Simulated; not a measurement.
Runs of the program on EuS. The structure is cubic, space group Fm-3m (No. 225). Conventional cell: a = 5.957 Å, b = 5.957 Å, c = 5.957 Å, α = 90.00°, β = 90.00°, γ = 90.00°. Eu (site symmetry m-3m) has 6 S at 2.98 Å as nearest neighbours. S (site symmetry m-3m) is surrounded by 6 Eu at 2.98 Å.

| task | level | k mesh | smearing | q mesh | points for each segment of the path | atoms under strain | gap on the mesh (eV) | pressure (GPa) | moment (μB) |
| --- | --- | --- | --- | --- | --- | --- | --- | --- | --- |
| single point | RPBE | 8 × 8 × 8 | gaussian 0.05 eV | - | - | - | none | -0.2 | (a) |
| single point | PBEsol | 8 × 8 × 8 | gaussian 0.05 eV | - | - | - | none | -5.4 | (b) |
| phonons | PBEsol | 6 × 6 × 6 | fermi-dirac 0.05 eV | 2 × 2 × 2 | 8 | - | none | - | 6.97 |
| elastic constants | PBEsol | 6 × 6 × 6 | fermi-dirac 0.05 eV | - | - | relaxed | none | -5.5 | 6.97 |

Alike in all rows: potentials or basis built-in PAW; spin collinear, ferromagnetic start; cell as given; cutoff (eV) 420.

Q: Estimate the missing entries.

A: (a) 7.00; (b) 6.99.

Caveats: spin-orbit coupling is left out, which moves the levels of the heavy elements; a cell with one magnetic atom can't hold antiferromagnetic order, which such compounds often take; without U or exact exchange the f levels are misplaced, which can close gaps and shift moments and volumes; the PAW data sets come from PBE, with cores solved anew for the run's functional, which leaves a small shift of forces and pressure; the cell is more than 3 GPa from zero pressure, which shifts response properties (some runs); elastic constants of metals need much finer meshes, so these are rough (some runs).

A k mesh can miss the band edges, and the runs leave out spin-orbit coupling on Eu.

A gap of «none» marks a metal or a gap under the smearing width.

Wall-clock times: RPBE single point (2 atoms), 5.1 s; PBEsol single point (2 atoms), 5.2 s; PBEsol elastic-constant run (2 atoms), 22 s; PBEsol phonon run, 58 s. They ran on 2 threads of Intel Xeon Platinum 8488C (Sapphire Rapids). Launch command: `dft run input.yaml --threads 2 --pin off --max-ram 5632MiB --backend cpu --events-out ev --progress --plain --runs-dir out`. The times give a sense of scale, and aren't a controlled comparison. The hosts were shared, and the program was a development build.
